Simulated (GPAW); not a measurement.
# TiSeS (P3m1) in GPAW: single point with PBEsol

Aim: the single point of TiSeS with PBEsol.

All numbers are computed with GPAW 26.7.0; they aren't measurements. Logs are shortened: lines on timing, memory, paths and dates and some standing lists are left out, and cuts for length are marked. The log counts tension as positive stress, the text compression.

### 1 Starting point

The structure is trigonal, space group P3m1 (No. 156). The conventional cell has a = 3.488 Å, b = 3.488 Å, c = 6.182 Å, α = 90.00°, β = 90.00°, γ = 120.00°. Se (site symmetry 3m) has 3 Ti at 2.57 Å as nearest neighbours. Around Ti (site symmetry 3m) lie 3 S at 2.41 Å and 3 Se at 2.57 Å. Around S (site symmetry 3m) lie 3 Ti at 2.41 Å.

The cell comes from a database or a generator and needn't be the stable form of this composition.

### 2 Single point, PBEsol

The input, run.py:

```python
from ase import Atoms
from ase.dft.bandgap import bandgap
from ase.io import write
from ase.units import GPa
from gpaw import GPAW, PW, setup_paths

setup_paths.insert(0, '.')

atoms = Atoms(['Se', 'Ti', 'S'],
              cell=[[3.4882679803, 0.0, 0.0],
                    [-1.7441339901, 3.0209286861, 0.0],
                    [0.0, 0.0, 6.18189375]],
              scaled_positions=[[0.6666666667, 0.3333333333, 0.24321068],
                                [0.3333333333, 0.6666666667, 0.9859768],
                                [0.0, 0.0, 0.77081351]],
              pbc=True)

calc = GPAW(mode=PW(450),
            xc='PBEsol',
            kpts={'size': (7, 7, 4), 'gamma': True},
            occupations={'name': 'fermi-dirac', 'width': 0.05},
            nbands=24,
            maxiter=120,
            txt='gpaw.txt')
atoms.calc = calc
energy = atoms.get_potential_energy()
forces = atoms.get_forces()
stress = atoms.get_stress()
calc.write('gs.gpw')
write('result.traj', atoms)
print(f'Energy: {energy:.6f} eV')
print('Forces (eV/A):')
print(forces.round(4))
print('Stress (GPa):', (stress / GPa).round(3))
print('Fermi level:', round(calc.get_fermi_level(), 4), 'eV')
print(f'Gap: {bandgap(calc)[0]:.4f} eV, direct: {bandgap(calc, direct=True)[0]:.4f} eV')
```

Potentials or basis: PAW data sets generated in the run's folder for this functional, pw.

Started as:

```bash
$ gpaw-setup -f PBEsol S Se Ti
$ OMP_NUM_THREADS=1 python run.py
```

gpaw.txt:

```text
__  _  _
 | _ |_)|_||  |
 |__||  | ||/\| - 26.7.0

Input parameters:
  mode=PW(ecut=450.00000000000006),
  kpts=MonkhorstPack(size=(7, 7, 4), gamma=True),
  maxiter=120,
  nbands=24,
  occupations=Occupations(name='fermi-dirac', width=0.05),
  xc=XC(name='PBEsol')

Diagonalizing LCAO Hamiltonian
Converting LCAO to pw mode

         Ti

       S

            Se

Atoms  # Å, Bohr magnetons
|   | symbol |         x |        y |        z |    initial magnetic moments |
|---|--------|-----------|----------|----------|-----------------------------|
| 0 |     Se |  1.744134 | 1.006976 | 1.503503 | ( 0.0000,  0.0000,  0.0000) |
| 1 |     Ti | -0.000000 | 2.013952 | 6.095204 | ( 0.0000,  0.0000,  0.0000) |
| 2 |      S |  0.000000 | 0.000000 | 4.765087 | ( 0.0000,  0.0000,  0.0000) |

Unit cell  # Å
| periodic |         x |        y |        z |  lengths |     angles |
|----------|-----------|----------|----------|----------|------------|
|      yes |  3.488268 | 0.000000 | 0.000000 | 3.488268 |  90.000000 |
|      yes | -1.744134 | 3.020929 | 0.000000 | 3.488268 |  90.000000 |
|      yes |  0.000000 | 0.000000 | 6.181894 | 6.181894 | 120.000000 |

Number of symmetries: 6
Symmetry operations  # r_c * U_cc + t_c -> r_c
|   | kind |            matrix            |
|---|------|------------------------------|
| 0 |  σ   |  1, 1, 0,  0,-1, 0,  0, 0, 1 |
| 1 |  E   |  1, 0, 0,  0, 1, 0,  0, 0, 1 |
| 2 |  C3  |  0, 1, 0, -1,-1, 0,  0, 0, 1 |
| 3 |  σ   |  0,-1, 0, -1, 0, 0,  0, 0, 1 |
| 4 |  σ   | -1, 0, 0,  1, 1, 0,  0, 0, 1 |
| 5 |  C3  | -1,-1, 0,  1, 0, 0,  0, 0, 1 |

BZ-sampling:
  Number of BZ points: 196
  Number of IBZ points: 28

  Monkhorst-Pack size: [7, 7, 4]
  Monkhorst-Pack shift: [0.0, 0.0, 0.125]

K-points  # in reciprocal-cell coordinates
|     |                                coordinates |     weight |
|-----|--------------------------------------------|------------|
|   0 | (  0.00000000,   0.00000000,   0.00000000) | 0.00510204 |
|   1 | (  0.00000000,   0.00000000,   0.25000000) | 0.01020408 |
|   2 | (  0.00000000,   0.00000000,   0.50000000) | 0.00510204 |
|   3 | (  0.14285714,   0.00000000,  -0.25000000) | 0.03061224 |
|   4 | (  0.14285714,   0.00000000,   0.00000000) | 0.03061224 |
|   5 | (  0.14285714,   0.00000000,   0.25000000) | 0.03061224 |
|   6 | (  0.14285714,   0.00000000,   0.50000000) | 0.03061224 |
|   7 | (  0.28571429,  -0.14285714,   0.00000000) | 0.03061224 |
|   8 | (  0.28571429,  -0.14285714,   0.25000000) | 0.06122449 |
|   9 | (  0.28571429,  -0.14285714,   0.50000000) | 0.03061224 |
| ... |                                            |            |
|  27 | (  0.42857143,   0.42857143,   0.50000000) | 0.03061224 |

Plane wave coefficients: 1426
Cutoff: 450.00000000000006 eV

Spin-components: 1 (collinear spins)
Bands:           24
Projectors:      16
Spin-degeneracy: 2
Datatype:        complex128

Parallelization:
  kpt:    1
  domain: 1
  band:   1

Density:
  Valence electrons: 24.0
  Components: 1
  Grid points: [18 18 32]
  Charge: 0.0  # |e|

Potential:
  Grid points: [18 18 32]

species:
  Se:
    name:    Selenium
    Z:       34.0
    valence: 6
    core:    28
    charge:  0.0  # [|e|]
    compensation charges:
      type: gauss
      rc: 0.27  # [Å]
      lmax: 2
    cutoffs:
      filter: 1.77  # [Å]
      core: 2.67  # [Å]
    projectors
    | kind |    occ | energy [eV] | rcut [Å] |
    |------|--------|-------------|----------|
    |   4s |  2.000 |     -17.281 |    0.847 |
    |   4p |  4.000 |      -6.511 |    1.005 |
    |    s |        |       9.930 |    0.847 |
    |    p |        |      20.700 |    1.005 |
    |    d |        |       0.000 |    0.847 |

    Using partial waves for Se as LCAO basis

  Ti:
    name:    Titanium
    Z:       22.0
    valence: 12
    core:    10
    charge:  0.0  # [|e|]
    compensation charges:
      type: gauss
      rc: 0.38  # [Å]
      lmax: 2
    cutoffs:
      filter: 2.23  # [Å]
      core: 1.02  # [Å]
    projectors
    | kind |    occ | energy [eV] | rcut [Å] |
    |------|--------|-------------|----------|
    |   3s |  2.000 |     -62.441 |    1.270 |
    |   4s |  2.000 |      -4.477 |    1.270 |
    |   3p |  6.000 |     -38.776 |    1.058 |
    |   4p |  0.000 |      -1.449 |    1.058 |
    |   3d |  2.000 |      -4.275 |    1.058 |
    |    d |        |      22.937 |    1.058 |

    Using partial waves for Ti as LCAO basis

  S:
    name:    Sulfur
    Z:       16.0
    valence: 6
    core:    10
    charge:  0.0  # [|e|]
    compensation charges:
      type: gauss
      rc: 0.24  # [Å]
      lmax: 2
    cutoffs:
      filter: 1.77  # [Å]
      core: 1.66  # [Å]
    projectors
    | kind |    occ | energy [eV] | rcut [Å] |
    |------|--------|-------------|----------|
    |   3s |  2.000 |     -17.192 |    0.974 |
    |   3p |  4.000 |      -6.978 |    0.979 |
    |    s |        |      10.020 |    0.974 |
    |    p |        |      20.234 |    0.979 |
    |    d |        |       0.000 |    0.900 |

    Using partial waves for S as LCAO basis

Reference energy: -100096.278583  # eV

eigensolver:
  PPCG
  Converge bands: occupied
  niter=2

density mixing:
  MSR1-Mixer
  Pratt-step length: 0.05
  Maximum mixing coefficient: 0.75
  Old densities: 10
  SVD Regularization: 0.005
  Good broyden scale: 1.0
  Trust region scale: 1.0
  Backstep threshold: 4.0
  History deletion threshold: 6.0
  Fourier metric: weight=20.0, sigma=0.015

occupation numbers:
  Fermi-Dirac:
    width: 0.0500  # eV

poisson solver:
  ecut: 3600.0000000000005  # eV

xc functional:
  name: PBEsol with 2 nearest neighbor stencil

convergence criteria:
- Maximum [total energy] change in last 3 cyles: 0.0005 eV / valence electron
- Maximum integral of absolute [dens]ity change: 0.0001 electrons / valence electron
- Maximum integral of absolute [eigenst]ate change: 4e-08 eV^2 / valence electron
maximum number of iterations: 120

SCF iterations
|iter     | |      energy | eigst |  dens |
|---------|-|-------------|-------|-------|
|iter:   1| |  -19.634277 | -0.04 |       |
|iter:   2| |  -19.442339 | -2.16 | -1.09 |
|iter:   3| |  -19.041745 | -1.79 | -1.16 |
|iter:   4| |  -19.031942 | -2.89 | -1.54 |
|iter:   5| |  -19.035875c| -3.45 | -1.82 |
|iter:   6| |  -19.032103c| -3.87 | -2.16 |
|iter:   7| |  -19.032102c| -5.37 | -3.06 |
|iter:   8| |  -19.032108c| -5.87 | -3.43 |
|iter:   9| |  -19.032103c| -6.97 | -3.61 |
|iter:  10| |  -19.032103c| -7.97c| -4.40c|

Converged in 10 steps
Energy contributions relative to reference atoms: (reference = -100096.278583)

Energy contributions:
  Kinetic:          18.815510
  Coulomb:         -21.168783
  Zero:              0.027688
  External:          0.000000
  Xc:              -16.703040
  Entropy:          -0.006955
  Spinorbit:         0.000000
  ----------------------------
  Free energy:     -19.035581
  Extrapolated:    -19.032103

dipole moment: (-5.730599, -9.606155, 17.728212)  # |e|*Ang

Fermi level: 5.380
Eigenvalues  # (at kpt = [0.000, 0.000, 0.000])
| band index |      eig [eV] | occ [0-2] |
|------------|---------------|-----------|
|          0 |       -52.065 |     2.000 |
|        ... |               |           |
|          2 |       -28.384 |     2.000 |
|          3 |       -28.384 |     2.000 |
|          4 |        -8.438 |     2.000 |
|          5 |        -7.073 |     2.000 |
|          6 |         0.212 |     2.000 |
|          7 |         2.583 |     2.000 |
[... 8 lines left out ...]
|         16 |         8.858 |     0.000 |
|         17 |        10.942 |     0.000 |
|        ... |               |           |
|         23 |        17.506 |     0.000 |

No gap
No difference between direct/indirect transitions

Forces  # eV/Ang
|        x |       y |        z |
|----------|---------|----------|
|  0.00000 | 0.00000 |  0.09915 |  # Se   0
| -0.00000 | 0.00000 | -0.14871 |  # Ti   1
| -0.00000 | 0.00000 |  0.04880 |  # S    2

Stress tensor  # eV/Ang^3
|         x |         y |         z |
|-----------|-----------|-----------|
|  0.022904 | -0.000000 |  0.000000 |
| -0.000000 |  0.022904 | -0.000000 |
|  0.000000 |  0.000000 |  0.005987 |

# Writing to gs.gpw (mode='')
```

Run time: 29 s. Hardware: 1 thread of Intel Xeon Platinum 8259CL at 2.50GHz (Skylake/Cascade Lake), shared host; peak memory 0.16 GiB.

Results:

```yaml
Free_energy: -19.0356 eV
Pressure: -2.8 GPa
Largest_force: 0.149 eV/Å
Band_gap_on_the_k_mesh: none (metal or under the smearing width)
```

Forces on the atoms (eV/Å):
```
Se   0.000  0.000  0.099
Ti   0.000  0.000 -0.149
S    0.000  0.000  0.049
```

Stress tensor (GPa, compression positive):
```
-3.67  0.00  0.00
 0.00 -3.67  0.00
 0.00  0.00 -0.96
```

Levels at points of the mesh, in eV from the Fermi level:
| k point | band 8 | band 9 | band 10 | band 11 | band 12 | band 13 | band 14 | band 15 | band 16 | band 17 |
| --- | --- | --- | --- | --- | --- | --- | --- | --- | --- | --- |
| (0.00, 0.00, 0.00) | -2.80 | -2.80 | -0.50 | 0.28 | 0.28 | 0.37 | 0.37 | 0.86 | 3.48 | 3.48 |
| (0.00, 0.00, 0.50) | -2.78 | -2.78 | -2.32 | 0.19 | 0.19 | 0.36 | 0.36 | 1.26 | 3.64 | 3.64 |

Caveat: the cutoff is short for stress and forces, so pressures can be off by a GPa or more; this functional lacks dispersion, which binds the layers, so the pressure and a relaxed spacing across them are unreliable.
